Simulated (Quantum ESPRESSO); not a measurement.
**In2Au under changes of volume**

One of the cells (22.907 Å³/atom); the others are scaled copies at fixed shape and fractional positions:

```xyz
3
Lattice="0.0000 3.2510 3.2510 3.2510 0.0000 3.2510 3.2510 3.2510 0.0000" Properties=species:S:1:pos:R:3 pbc="T T T"
Au    0.0000    0.0000    0.0000
In    4.8765    4.8765    4.8765
In    1.6255    1.6255    1.6255
```

| Property | Result |
| --- | --- |
| Program | Quantum ESPRESSO 7.5 |
| Functional | r2SCAN |
| Potentials or basis | SG15 PBE 1.2 |
| Cutoff | 952 eV |
| Density cutoff | 3810 eV |
| k mesh | 4 × 4 × 4 |
| Occupations | fermi-dirac, width 0.05 eV |
| Spin | no spin polarisation |

```csv
volume (Å³/atom),energy over the lowest point (meV/atom),pressure (GPa)
21.532,?,?
21.990,21.51,5.0
22.448,9.82,3.2
22.907,2.55,1.6
23.365,0.00,0.1
23.823,1.19,-1.2
24.281,6.02,-2.5
```

Question: What does the run at 21.532 Å³/atom give?

Answer: Energy over the lowest point 39.50 meV/atom; pressure 7.5 GPa.

Worked out: A Birch-Murnaghan fit of order 3 (a polynomial in V^(-2/3)) to the other rows has its minimum at 23.44 Å³/atom with B0 = V·E''(V) = 70 GPa and B' = 3.6. It gives 38.53 meV/atom at 21.532 Å³/atom, against the run's 39.50, and -dE/dV = 6.9 GPa, against 7.5.

Energies are extrapolated to zero smearing.

Caveats: all runs use coarse meshes; the potentials were made for another functional, which shifts forces and pressure.

Time and hardware: 7 timed runs behind this (r2SCAN single point; inputs of 3 atoms) needed 2 to 2.2 min of wall time each (median 2 min), on 2 MPI ranks of Arm Neoverse V2. Launch command: `OMP_NUM_THREADS=1 mpirun -n 2 pw.x -nk 2 -in pw.in > pw.out`. The hosts were shared with other jobs, which can slow a run.
